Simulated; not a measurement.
**Settings compared: ZrAs**

Launch command:

```bash
dft run input.yaml --threads 1 --pin off --max-ram 2560MiB --backend cpu --events-out ev --progress --plain --runs-dir out
```

The input file (plane waves):

```yaml
crystal:
  lattice:
    - [3.78949961, 0.0, 0.0]
    - [-1.89474981, 3.2818023, 0.0]
    - [0.0, 0.0, 12.81795256]
  atoms:
    - { symbol: Zr, position: [0.33333, 0.66667, 0.117] }
    - { symbol: Zr, position: [0.66666, 0.33333, 0.617] }
    - { symbol: Zr, position: [0.33333, 0.66667, 0.383] }
    - { symbol: Zr, position: [0.66667, 0.33334, 0.883] }
    - { symbol: As, position: [0.0, 0.0, 0.0] }
    - { symbol: As, position: [0.0, 0.0, 0.5] }
    - { symbol: As, position: [0.66667, 0.33333, 0.25] }
    - { symbol: As, position: [0.33334, 0.66667, 0.75] }
  symmetry: { tolerance: 0.0003 }
kpoints:
  mp_grid: { grid: [6, 6, 2], shift: [0, 0, 0] }
magnetization:
  spin_polarized: false
scf:
  occupations: { method: fermi_dirac }
hamiltonian:
  pseudopotentials: { kind: paw }
  xc: pbesol
basis:
  ecutwfc: 420
output:
  forces: true
  stress: true
  eigenvalues: true
relax:
  max_steps: 40
  cell: {}
```

Origin of the cell: a database entry, scaled a little.

The smearing width isn't typed, so it takes its default of 0.1 eV.

Output of this run (shortened):

```
SCF iter   1: F=—  HF=-35776.468227 eV  Δρ=3.27e-3  dr2=2.64e-2
SCF iter   2: F=—  HF=-35776.461424 eV  Δρ=1.94e-3  dr2=9.73e-3
SCF iter   3: F=—  HF=-35776.459791 eV  Δρ=6.46e-4  dr2=1.49e-3
SCF iter   4: F=—  HF=-35776.459469 eV  Δρ=1.75e-4  dr2=7.34e-5
SCF iter   5: F=—  HF=-35776.459465 eV  Δρ=6.28e-5  dr2=1.41e-5
SCF iter   6: F=—  HF=-35776.459461 eV  Δρ=1.91e-5  dr2=1.06e-6
SCF iter   7: F=—  HF=-35776.459460 eV  Δρ=7.81e-6  dr2=2.13e-7
SCF iter   8: F=-35776.459460 eV  HF=-35776.459460 eV  Δρ=2.68e-6  dr2=3.33e-8
relax step   1: F+E_penalty+E_count = -35776.459460 eV  Δ(F+E_penalty+E_count) = +0.000e0 eV  max|allowed force component| = 1.127e-1 eV/Å  Δτ_max = 0.0000 Å  P = -0.378 GPa  Ω = 159.409 Å³ […]
relax step   2: F+E_penalty+E_count = -35776.453188 eV  Δ(F+E_penalty+E_count) = +6.272e-3 eV  max|allowed force component| = 2.362e-1 eV/Å  Δτ_max = 0.0193 Å  P = +0.230 GPa  Ω = 158.598 Å³ […]
relax step   3: F+E_penalty+E_count = -35776.462571 eV  Δ(F+E_penalty+E_count) = -3.110e-3 eV  max|allowed force component| = 2.059e-3 eV/Å  Δτ_max = 0.0061 Å  P = -0.028 GPa  Ω = 158.935 Å³ […]
relax step   4: F+E_penalty+E_count = -35776.462488 eV  Δ(F+E_penalty+E_count) = +8.265e-5 eV  max|allowed force component| = 2.055e-3 eV/Å  Δτ_max = 0.0000 Å  P = -0.028 GPa  Ω = 158.935 Å³  stress off target by 3.07e-2 GPa […]
SCF 4 converged in 4 iterations: F = -35776.462488 eV  dr2 = 1.17e-11
basis re-selected at this cell: Δ(F+E_penalty+E_count) = +8.265e-5 eV, ΔP = -0.000 GPa vs the last step (what re-selecting the basis moved, of the pressure what is left beyond the Pulay corre […]
SCF converged after 4 iterations
Free energy (F): -35776.462488 eV
Harris-Foulkes:  -35776.462488 eV  (|F-HF|=7.28e-12)
Internal energy: -35776.387309 eV  (E = F + TS)
E sigma→0 (E₀):  -35776.424899 eV
Entropy (-TS):   -0.075178 eV (-9.397 meV/atom)
Fermi energy:    14.259978 eV
--- Per-component energies (eV) ---
  E_band       = -1103.685973
  E_kinetic    = 1757.196499
  E_local      = -8786.784629  (includes V_loc(G=0)·N_el)
  E_nonlocal   = -2347.577041
  E_hartree    = 4383.640664
  E_xc         = -964.665223
  E_vxc        = -1089.271704  (∫ρ·V_xc dr)
  E_paw        = -18774.120637  (= ΣΔE_a)
  E_vpaw       = 595.469060  (= ΣTr[D̂ρ^β])
  E_aug_tail   = 0.000125  (compensation charges beyond the density's cutoff)
  E_ewald      = -11048.605665
  E_core_change = 4.528596  (= ΣΔE_core)
  E_smearing   = -0.075178  (= −TS)
  Σ components = -35776.462488   (vs F -35776.462488, Δ=0.00e0)
--- Forces (eV/Å), atoms counted from 1 ---
  atom   1  Zr     0.000000     0.000000    -0.002055
  atom   2  Zr    -0.000000    -0.000000    -0.002055
  atom   3  Zr     0.000000     0.000000     0.002055
  atom   4  Zr    -0.000000    -0.000000     0.002055
  atom   5  As     0.000000     0.000000     0.000000
  atom   6  As     0.000000    -0.000000    -0.000000
  atom   7  As    -0.000000    -0.000000    -0.000000
  atom   8  As     0.000000     0.000000     0.000000
  max |Σ_I F_I| component: 5.20e-18 eV/Å
--- Stress (GPa, compression-positive) ---
       -0.030732       0.000000      -0.000000
        0.000000      -0.030732       0.000000
       -0.000000       0.000000      -0.022988
  P = ⅓ Tr σ = -0.0282 GPa (-0.282 kbar)
--- Relaxed structure (3 steps of the walk, 2 accepted, 1 SCFs on fresh bases) ---
  F+E_penalty+E_count = -35776.462488 eV   max|allowed force component| = 2.055e-3 eV/Å   (the final SCF, on the basis selected at the relaxed cell)
  cell:  # Å, volume = 158.9355 Å³
    - [3.779234, 2.878e-9, 0.0]
    - [-1.889617, 3.272913, 0.0]
    - [0.0, 0.0, 12.849390]
  atoms:
    - { symbol: Zr, position: [0.333333, 0.666667, 0.116525] }
    - { symbol: Zr, position: [0.666667, 0.333333, 0.616525] }
    - { symbol: Zr, position: [0.333333, 0.666667, 0.383475] }
    - { symbol: Zr, position: [0.666667, 0.333333, 0.883475] }
    - { symbol: As, position: [0.0, 0.0, 0.0] }
    - { symbol: As, position: [0.0, 0.0, 0.5] }
    - { symbol: As, position: [0.666667, 0.333333, 0.25] }
    - { symbol: As, position: [0.333333, 0.666667, 0.75] }
```

The same input was run again with these changes:

1. `scf.algorithm` default → density_mixing; `basis.ecutwfc` 420 → "25.7 Ry"
2. `basis.ecutwfc` 420 → "200 eV"; `hamiltonian.hubbard` default → { sites: [{ species: Zr, l: d, u_eff: 5.0 }], double_counting: fll }
3. `kpoints.mp_grid.grid` [6, 6, 2] → [4, 4, 1]; `scf.mixing.preconditioner` default → kerker_dos; `scf.eigensolver.kind` default → davidson; `basis.precision` default → f64
4. `relax.cell` misspelt as cells; `scf.max_iter` default → 50

```tsv
run	end	SCF iterations	volume (Å³/atom)	max force component (eV/Å)	gap on mesh (eV)	moment (μB)	ΔE(σ→0) (meV/atom)
base	converged	29	19.87	0.002	none	–	0
1	converged	30	19.87	0.002	none	–	3.40
2	relaxation steps ran out	262	–	–	–	–	–
3	converged	36	19.90	0.001	–	–	30.73
4	input refused	0	–	–	–	–	–
```

Energies are compared only where functional, datasets, charge and starting cell are the same.

Not properties of the system: run 1 (too coarse or loose: `basis.ecutwfc` = "25.7 Ry"), run 3 (too coarse or loose: `kpoints.mp_grid.grid` = [4, 4, 1]).

Caveats of the base run: no moments, though an odd count or open d shells may carry them; the k mesh is coarse if the cell is a metal; the relaxation held the start's symmetry, so the end may be a saddle point.

Run 1: the cutoff lies below the datasets' advice.

Time of the base run: 36 s on 1 thread of Intel(R) Xeon(R) Platinum 8375C CPU @ 2.90GHz (Ice Lake), on a shared host, peak memory 0.53 GiB, from the program's own first density.
